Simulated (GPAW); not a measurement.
# HfC (Fm-3m) in GPAW: a series of runs

The runs below take HfC through relaxation of cell and atoms, with PBE+D3(BJ), PBE+D4.

All numbers are computed with GPAW 26.7.0; they aren't measurements. Logs are shortened: lines on timing, memory, paths and dates and some standing lists are left out, and cuts for length are marked. The log counts tension as positive stress, the text compression.

## 1. Starting point

Symmetry: Fm-3m, No. 225, cubic system. Conventional cell: a = 4.650 Å, b = 4.650 Å, c = 4.650 Å, α = 90.00°, β = 90.00°, γ = 90.00°. Hf (site symmetry m-3m) is surrounded by 6 C at 2.33 Å. C (site symmetry m-3m) is surrounded by 6 Hf at 2.33 Å.

## 2. Relaxation of cell and atoms, PBE+D3(BJ)

Input file run.py:

```python
from ase import Atoms
from ase.calculators.mixing import SumCalculator
from ase.filters import FrechetCellFilter
from ase.io import write
from ase.optimize import LBFGS
from dftd3.ase import DFTD3
from gpaw import GPAW, PW

atoms = Atoms(['Hf', 'C'],
              cell=[[0.0, 2.325, 2.325],
                    [2.325, 0.0, 2.325],
                    [2.325, 2.325, 0.0]],
              scaled_positions=[[0.5, 0.5, 0.5],
                                [0.0, 0.0, 0.0]],
              pbc=True)

calc = GPAW(mode=PW(800),
            xc='PBE',
            kpts={'size': (10, 10, 10), 'gamma': True},
            occupations={'name': 'fermi-dirac', 'width': 0.05},
            nbands=18,
            convergence={'density': 1e-05, 'forces': 0.0001},
            maxiter=150,
            txt='gpaw.txt')
atoms.calc = SumCalculator([calc, DFTD3(method='pbe', damping='d3bj')])
opt = LBFGS(FrechetCellFilter(atoms), trajectory='relax.traj', logfile='-')
done = opt.run(fmax=0.02, steps=100)
calc.write('gs.gpw')
write('result.traj', atoms)
print('Converged:', done)
print('Cell:', atoms.cell.cellpar().round(4))
print('Volume:', round(atoms.get_volume(), 4))
print(atoms.get_scaled_positions().round(5))
```

Potentials or basis: GPAW PAW data sets (gpaw-data 1.2.1), pw.

Command:

```bash
$ OMP_NUM_THREADS=1 python run.py
```

gpaw.txt:

```text
__  _  _
 | _ |_)|_||  |
 |__||  | ||/\| - 26.7.0

Input parameters:
  mode=PW(ecut=800.0),
  convergence={'density': 1e-05, 'forces': 0.0001},
  kpts=MonkhorstPack(size=(10, 10, 10), gamma=True),
  maxiter=150,
  nbands=18,
  occupations=Occupations(name='fermi-dirac', width=0.05),
  xc=XC(name='PBE')

Diagonalizing LCAO Hamiltonian
Converting LCAO to pw mode

               Hf

       C

Atoms  # Å, Bohr magnetons
|   | symbol |        x |        y |        z |    initial magnetic moments |
|---|--------|----------|----------|----------|-----------------------------|
| 0 |     Hf | 2.325000 | 2.325000 | 2.325000 | ( 0.0000,  0.0000,  0.0000) |
| 1 |      C | 0.000000 | 0.000000 | 0.000000 | ( 0.0000,  0.0000,  0.0000) |

Unit cell  # Å
| periodic |        x |        y |        z |  lengths |    angles |
|----------|----------|----------|----------|----------|-----------|
|      yes | 0.000000 | 2.325000 | 2.325000 | 3.288047 | 60.000000 |
|      yes | 2.325000 | 0.000000 | 2.325000 | 3.288047 | 60.000000 |
|      yes | 2.325000 | 2.325000 | 0.000000 | 3.288047 | 60.000000 |

Number of symmetries: 48
Symmetry operations  # r_c * U_cc + t_c -> r_c
|    | kind |            matrix            |
|----|------|------------------------------|
|  0 |  σ   |  1, 0, 0,  1, 0,-1,  1,-1, 0 |
|  1 |  C2  |  1, 0, 0,  1,-1, 0,  1, 0,-1 |
|  2 |  E   |  1, 0, 0,  0, 1, 0,  0, 0, 1 |
|  3 |  σ   |  1, 0, 0,  0, 0, 1,  0, 1, 0 |
|  4 |  C4  |  1, 0,-1,  1, 0, 0,  1,-1, 0 |
|  5 |  S6  |  1, 0,-1,  1,-1, 0,  1, 0, 0 |
|  6 |  σ   |  1, 0,-1,  0, 1,-1,  0, 0,-1 |
|  7 |  C3  |  1, 0,-1,  0, 0,-1,  0, 1,-1 |
|  8 |  S6  |  1,-1, 0,  1, 0, 0,  1, 0,-1 |
|  9 |  C4  |  1,-1, 0,  1, 0,-1,  1, 0, 0 |
| 10 |  C3  |  1,-1, 0,  0,-1, 1,  0,-1, 0 |
| 11 |  σ   |  1,-1, 0,  0,-1, 0,  0,-1, 1 |
| 12 |  σ   |  0, 1, 0,  1, 0, 0,  0, 0, 1 |
| 13 |  C4  |  0, 1, 0,  0, 1,-1, -1, 1, 0 |
| 14 |  C3  |  0, 1, 0,  0, 0, 1,  1, 0, 0 |
| 15 |  S6  |  0, 1, 0, -1, 1, 0,  0, 1,-1 |
| 16 |  C2  |  0, 1,-1,  1, 0,-1,  0, 0,-1 |
| 17 |  σ   |  0, 1,-1,  0, 1, 0, -1, 1, 0 |
| 18 |  S4  |  0, 1,-1,  0, 0,-1,  1, 0,-1 |
| 19 |  C4  |  0, 1,-1, -1, 1, 0,  0, 1, 0 |
| 20 |  C3  |  0, 0, 1,  1, 0, 0,  0, 1, 0 |
| 21 |  σ   |  0, 0, 1,  0, 1, 0,  1, 0, 0 |
| 22 |  S6  |  0, 0, 1,  0,-1, 1, -1, 0, 1 |
| 23 |  C4  |  0, 0, 1, -1, 0, 1,  0,-1, 1 |
| 24 |  S4  |  0, 0,-1,  1, 0,-1,  0, 1,-1 |
| 25 |  C3  |  0, 0,-1,  0, 1,-1,  1, 0,-1 |
| 26 |  C2  |  0, 0,-1,  0,-1, 0, -1, 0, 0 |
| 27 |  S6  |  0, 0,-1, -1, 0, 0,  0,-1, 0 |
| 28 |  S4  |  0,-1, 1,  1,-1, 0,  0,-1, 0 |
| 29 |  C4  |  0,-1, 1,  0, 0, 1, -1, 0, 1 |
| 30 |  C2  |  0,-1, 1,  0,-1, 0,  1,-1, 0 |
| 31 |  σ   |  0,-1, 1, -1, 0, 1,  0, 0, 1 |
| 32 |  C3  |  0,-1, 0,  1,-1, 0,  0,-1, 1 |
| 33 |  S6  |  0,-1, 0,  0, 0,-1, -1, 0, 0 |
[... 179 lines left out ...]
Fermi level: 11.026
Eigenvalues  # (at kpt = [0.000, 0.000, 0.000])
| band index |      eig [eV] | occ [0-2] |
|------------|---------------|-----------|
|          0 |       -49.970 |     2.000 |
|          1 |       -18.620 |     2.000 |
|          2 |       -18.620 |     2.000 |
|          3 |       -18.620 |     2.000 |
|          4 |        -1.303 |     2.000 |
|          5 |        12.010 |     0.000 |
|          6 |        12.010 |     0.000 |
|          7 |        12.010 |     0.000 |
|          8 |        12.376 |     0.000 |
|          9 |        12.376 |     0.000 |
|         10 |        12.376 |     0.000 |
|         11 |        14.375 |     0.000 |
|         12 |        14.375 |     0.000 |
|        ... |               |           |
|         17 |        35.277 |     0.000 |

No gap
No difference between direct/indirect transitions

Stress tensor  # eV/Ang^3
|         x |         y |         z |
|-----------|-----------|-----------|
| -0.008156 | -0.000000 | -0.000000 |
| -0.000000 | -0.008156 |  0.000000 |
| -0.000000 |  0.000000 | -0.008156 |

Forces  # eV/Ang
|       x |        y |        z |
|---------|----------|----------|
| 0.00000 | -0.00000 | -0.00000 |  # Hf   0
| 0.00000 |  0.00000 |  0.00000 |  # C    1

Interpolating wave functions to new cell

               Hf

       C

Atoms  # Å, Bohr magnetons
|   | symbol |        x |        y |         z |    initial magnetic moments |
|---|--------|----------|----------|-----------|-----------------------------|
| 0 |     Hf | 2.320483 | 2.320483 |  2.320483 | ( 0.0000,  0.0000,  0.0000) |
| 1 |      C | 0.000000 | 0.000000 | -0.000000 | ( 0.0000,  0.0000,  0.0000) |

Unit cell  # Å
| periodic |         x |        y |        z |  lengths |    angles |
|----------|-----------|----------|----------|----------|-----------|
|      yes | -0.000000 | 2.320483 | 2.320483 | 3.281659 | 60.000000 |
|      yes |  2.320483 | 0.000000 | 2.320483 | 3.281659 | 60.000000 |
|      yes |  2.320483 | 2.320483 | 0.000000 | 3.281659 | 60.000000 |

Number of symmetries: 48
Symmetry operations  # r_c * U_cc + t_c -> r_c
|    | kind |            matrix            |
|----|------|------------------------------|
|  0 |  σ   |  1, 0, 0,  1, 0,-1,  1,-1, 0 |
|  1 |  C2  |  1, 0, 0,  1,-1, 0,  1, 0,-1 |
|  2 |  E   |  1, 0, 0,  0, 1, 0,  0, 0, 1 |
|  3 |  σ   |  1, 0, 0,  0, 0, 1,  0, 1, 0 |
|  4 |  C4  |  1, 0,-1,  1, 0, 0,  1,-1, 0 |
|  5 |  S6  |  1, 0,-1,  1,-1, 0,  1, 0, 0 |
|  6 |  σ   |  1, 0,-1,  0, 1,-1,  0, 0,-1 |
|  7 |  C3  |  1, 0,-1,  0, 0,-1,  0, 1,-1 |
|  8 |  S6  |  1,-1, 0,  1, 0, 0,  1, 0,-1 |
|  9 |  C4  |  1,-1, 0,  1, 0,-1,  1, 0, 0 |
| 10 |  C3  |  1,-1, 0,  0,-1, 1,  0,-1, 0 |
| 11 |  σ   |  1,-1, 0,  0,-1, 0,  0,-1, 1 |
| 12 |  σ   |  0, 1, 0,  1, 0, 0,  0, 0, 1 |
| 13 |  C4  |  0, 1, 0,  0, 1,-1, -1, 1, 0 |
| 14 |  C3  |  0, 1, 0,  0, 0, 1,  1, 0, 0 |
| 15 |  S6  |  0, 1, 0, -1, 1, 0,  0, 1,-1 |
| 16 |  C2  |  0, 1,-1,  1, 0,-1,  0, 0,-1 |
| 17 |  σ   |  0, 1,-1,  0, 1, 0, -1, 1, 0 |
| 18 |  S4  |  0, 1,-1,  0, 0,-1,  1, 0,-1 |
| 19 |  C4  |  0, 1,-1, -1, 1, 0,  0, 1, 0 |
| 20 |  C3  |  0, 0, 1,  1, 0, 0,  0, 1, 0 |
| 21 |  σ   |  0, 0, 1,  0, 1, 0,  1, 0, 0 |
| 22 |  S6  |  0, 0, 1,  0,-1, 1, -1, 0, 1 |
| 23 |  C4  |  0, 0, 1, -1, 0, 1,  0,-1, 1 |
| 24 |  S4  |  0, 0,-1,  1, 0,-1,  0, 1,-1 |
| 25 |  C3  |  0, 0,-1,  0, 1,-1,  1, 0,-1 |
| 26 |  C2  |  0, 0,-1,  0,-1, 0, -1, 0, 0 |
| 27 |  S6  |  0, 0,-1, -1, 0, 0,  0,-1, 0 |
| 28 |  S4  |  0,-1, 1,  1,-1, 0,  0,-1, 0 |
| 29 |  C4  |  0,-1, 1,  0, 0, 1, -1, 0, 1 |
| 30 |  C2  |  0,-1, 1,  0,-1, 0,  1,-1, 0 |
| 31 |  σ   |  0,-1, 1, -1, 0, 1,  0, 0, 1 |
| 32 |  C3  |  0,-1, 0,  1,-1, 0,  0,-1, 1 |
| 33 |  S6  |  0,-1, 0,  0, 0,-1, -1, 0, 0 |
[... 178 lines left out ...]
Fermi level: 11.098
Eigenvalues  # (at kpt = [0.000, 0.000, 0.000])
| band index |      eig [eV] | occ [0-2] |
|------------|---------------|-----------|
|          0 |       -49.867 |     2.000 |
|          1 |       -18.518 |     2.000 |
|          2 |       -18.518 |     2.000 |
|          3 |       -18.518 |     2.000 |
|          4 |        -1.257 |     2.000 |
|          5 |        12.088 |     0.000 |
|          6 |        12.088 |     0.000 |
|          7 |        12.088 |     0.000 |
|          8 |        12.452 |     0.000 |
|          9 |        12.452 |     0.000 |
|         10 |        12.452 |     0.000 |
|         11 |        14.468 |     0.000 |
|         12 |        14.468 |     0.000 |
|        ... |               |           |
|         17 |        35.469 |     0.000 |

No gap
No difference between direct/indirect transitions

Stress tensor  # eV/Ang^3
|         x |         y |         z |
|-----------|-----------|-----------|
| -0.017182 |  0.000000 |  0.000000 |
|  0.000000 | -0.017182 |  0.000000 |
|  0.000000 |  0.000000 | -0.017182 |

Forces  # eV/Ang
|        x |       y |       z |
|----------|---------|---------|
|  0.00000 | 0.00000 | 0.00000 |  # Hf   0
| -0.00000 | 0.00000 | 0.00000 |  # C    1

Interpolating wave functions to new cell

               Hf

       C

Atoms  # Å, Bohr magnetons
|   | symbol |        x |        y |        z |    initial magnetic moments |
|---|--------|----------|----------|----------|-----------------------------|
| 0 |     Hf | 2.313832 | 2.313832 | 2.313832 | ( 0.0000,  0.0000,  0.0000) |
| 1 |      C | 0.000000 | 0.000000 | 0.000000 | ( 0.0000,  0.0000,  0.0000) |

Unit cell  # Å
| periodic |         x |         y |         z |  lengths |    angles |
|----------|-----------|-----------|-----------|----------|-----------|
|      yes | -0.000000 |  2.313832 |  2.313832 | 3.272253 | 60.000000 |
|      yes |  2.313832 | -0.000000 |  2.313832 | 3.272253 | 60.000000 |
|      yes |  2.313832 |  2.313832 | -0.000000 | 3.272253 | 60.000000 |

Number of symmetries: 48
Symmetry operations  # r_c * U_cc + t_c -> r_c
|    | kind |            matrix            |
|----|------|------------------------------|
|  0 |  σ   |  1, 0, 0,  1, 0,-1,  1,-1, 0 |
|  1 |  C2  |  1, 0, 0,  1,-1, 0,  1, 0,-1 |
|  2 |  E   |  1, 0, 0,  0, 1, 0,  0, 0, 1 |
|  3 |  σ   |  1, 0, 0,  0, 0, 1,  0, 1, 0 |
|  4 |  C4  |  1, 0,-1,  1, 0, 0,  1,-1, 0 |
|  5 |  S6  |  1, 0,-1,  1,-1, 0,  1, 0, 0 |
|  6 |  σ   |  1, 0,-1,  0, 1,-1,  0, 0,-1 |
|  7 |  C3  |  1, 0,-1,  0, 0,-1,  0, 1,-1 |
|  8 |  S6  |  1,-1, 0,  1, 0, 0,  1, 0,-1 |
|  9 |  C4  |  1,-1, 0,  1, 0,-1,  1, 0, 0 |
| 10 |  C3  |  1,-1, 0,  0,-1, 1,  0,-1, 0 |
| 11 |  σ   |  1,-1, 0,  0,-1, 0,  0,-1, 1 |
| 12 |  σ   |  0, 1, 0,  1, 0, 0,  0, 0, 1 |
| 13 |  C4  |  0, 1, 0,  0, 1,-1, -1, 1, 0 |
| 14 |  C3  |  0, 1, 0,  0, 0, 1,  1, 0, 0 |
| 15 |  S6  |  0, 1, 0, -1, 1, 0,  0, 1,-1 |
| 16 |  C2  |  0, 1,-1,  1, 0,-1,  0, 0,-1 |
| 17 |  σ   |  0, 1,-1,  0, 1, 0, -1, 1, 0 |
| 18 |  S4  |  0, 1,-1,  0, 0,-1,  1, 0,-1 |
| 19 |  C4  |  0, 1,-1, -1, 1, 0,  0, 1, 0 |
| 20 |  C3  |  0, 0, 1,  1, 0, 0,  0, 1, 0 |
| 21 |  σ   |  0, 0, 1,  0, 1, 0,  1, 0, 0 |
| 22 |  S6  |  0, 0, 1,  0,-1, 1, -1, 0, 1 |
| 23 |  C4  |  0, 0, 1, -1, 0, 1,  0,-1, 1 |
| 24 |  S4  |  0, 0,-1,  1, 0,-1,  0, 1,-1 |
| 25 |  C3  |  0, 0,-1,  0, 1,-1,  1, 0,-1 |
| 26 |  C2  |  0, 0,-1,  0,-1, 0, -1, 0, 0 |
| 27 |  S6  |  0, 0,-1, -1, 0, 0,  0,-1, 0 |
| 28 |  S4  |  0,-1, 1,  1,-1, 0,  0,-1, 0 |
| 29 |  C4  |  0,-1, 1,  0, 0, 1, -1, 0, 1 |
| 30 |  C2  |  0,-1, 1,  0,-1, 0,  1,-1, 0 |
| 31 |  σ   |  0,-1, 1, -1, 0, 1,  0, 0, 1 |
| 32 |  C3  |  0,-1, 0,  1,-1, 0,  0,-1, 1 |
| 33 |  S6  |  0,-1, 0,  0, 0,-1, -1, 0, 0 |
[... 178 lines left out ...]
Fermi level: 11.206
Eigenvalues  # (at kpt = [0.000, 0.000, 0.000])
| band index |      eig [eV] | occ [0-2] |
|------------|---------------|-----------|
|          0 |       -49.716 |     2.000 |
|          1 |       -18.366 |     2.000 |
|          2 |       -18.366 |     2.000 |
|          3 |       -18.366 |     2.000 |
|          4 |        -1.190 |     2.000 |
|          5 |        12.204 |     0.000 |
|          6 |        12.204 |     0.000 |
|          7 |        12.204 |     0.000 |
|          8 |        12.565 |     0.000 |
|          9 |        12.565 |     0.000 |
|         10 |        12.565 |     0.000 |
|         11 |        14.605 |     0.000 |
|         12 |        14.605 |     0.000 |
|        ... |               |           |
|         17 |        35.755 |     0.000 |

No gap
No difference between direct/indirect transitions

Stress tensor  # eV/Ang^3
|         x |         y |         z |
|-----------|-----------|-----------|
| -0.030893 | -0.000000 | -0.000000 |
| -0.000000 | -0.030893 | -0.000000 |
| -0.000000 | -0.000000 | -0.030893 |

Forces  # eV/Ang
|        x |        y |        z |
|----------|----------|----------|
|  0.00000 | -0.00000 | -0.00000 |  # Hf   0
| -0.00000 |  0.00000 |  0.00000 |  # C    1

# Writing to gs.gpw (mode='')
```

Run time: 67 s. Hardware: 1 thread of Arm Neoverse V1, shared host; peak memory 0.23 GiB.

What came out:

```yaml
Free_energy: -19.3038 eV
Relaxed_volume: 12.39 Å³/atom
Relaxed_cell: a = 3.272 Å, b = 3.272 Å, c = 3.272 Å, α = 60.00°, β = 60.00°, γ = 60.00°
Space_group_after_relaxing_to_0.05_Å: Fm-3m (No. 225)
Energy_gained_by_relaxing: 1.8 meV/atom
Ionic_steps: 3
Pressure_after_relaxing: 0.0 GPa
Band_gap_on_the_k_mesh: none (metal or under the smearing width)
Dispersion_energy_per_atom: -0.363 eV
```

The path:
```csv
step,energy change (eV),largest force (eV/Å),pressure (GPa),volume (Å³)
1,0.0000,0.0000,-3.47,25.14
2,-0.0023,0.0000,-2.08,24.99
3,-0.0035,0.0000,0.03,24.78
```

Final structure:
```
CELL_PARAMETERS angstrom
0.00000 2.31383 2.31383
2.31383 0.00000 2.31383
2.31383 2.31383 0.00000
ATOMIC_POSITIONS crystal
Hf 0.50000 0.50000 0.50000
C 0.00000 0.00000 0.00000
```

Caveat: the real-space grid changes only in steps as the cell moves; pairwise dispersion overbinds metals, which lowers pressure and volume. Spin-orbit coupling is left out, which matters for the levels of Hf.

## 3. Relaxation of cell and atoms, PBE+D4, target pressure -2 GPa, at which the enthalpy is minimised

Changes to run.py since step 2:

```diff
@@ -4,4 +4,5 @@
 from ase.io import write
-from ase.optimize import LBFGS
-from dftd3.ase import DFTD3
+from ase.optimize import BFGS
+from ase.units import GPa
+from dftd4.ase import DFTD4
 from gpaw import GPAW, PW
@@ -24,4 +25,4 @@
             txt='gpaw.txt')
-atoms.calc = SumCalculator([calc, DFTD3(method='pbe', damping='d3bj')])
-opt = LBFGS(FrechetCellFilter(atoms), trajectory='relax.traj', logfile='-')
+atoms.calc = SumCalculator([calc, DFTD4(method='pbe')])
+opt = BFGS(FrechetCellFilter(atoms, scalar_pressure=-2 * GPa), trajectory='relax.traj', logfile='-')
 done = opt.run(fmax=0.02, steps=100)
```

Potentials or basis: GPAW PAW data sets (gpaw-data 1.2.1), pw.

Command:

```bash
$ OMP_NUM_THREADS=1 python run.py
```

Run time: 28 s. Hardware: 1 thread of Arm Neoverse V1, shared host; peak memory 0.18 GiB.

Results (log left out):

```yaml
Free_energy: -19.0844 eV
Pressure_after_relaxing: -2.2 GPa
Band_gap_on_the_k_mesh: none (metal or under the smearing width)
Dispersion_energy_per_atom: -0.250 eV
```

Final structure:
```cif
data_structure
_symmetry_space_group_name_H-M 'P 1'
_symmetry_Int_Tables_number 1
_cell_length_a 3.2880
_cell_length_b 3.2880
_cell_length_c 3.2880
_cell_angle_alpha 60.000
_cell_angle_beta 60.000
_cell_angle_gamma 60.000
_cell_volume 25.14
loop_
_atom_site_label
_atom_site_type_symbol
_atom_site_fract_x
_atom_site_fract_y
_atom_site_fract_z
_atom_site_occupancy
Hf1 Hf 0.50000 0.50000 0.50000 1
C1 C 0.00000 0.00000 0.00000 1
```

Levels at points of the mesh, in eV from the Fermi level:
```csv
k point,band 6,band 7,band 8,band 9,band 10,band 11
"(0.00, 0.00, 0.00)",0.98,0.98,0.98,1.35,1.35,1.35
"(0.50, 0.50, 0.00)",-2.65,-1.81,-0.13,-0.13,5.26,6.67
"(0.50, 0.50, 0.50)",-6.16,-3.02,-3.02,5.26,5.26,5.74
```

Caveat: the relaxation stopped at its first step, so nothing moved; the real-space grid changes only in steps as the cell moves; pairwise dispersion overbinds metals, which lowers pressure and volume. The run has no spin-orbit coupling, so splittings on Hf are missing.
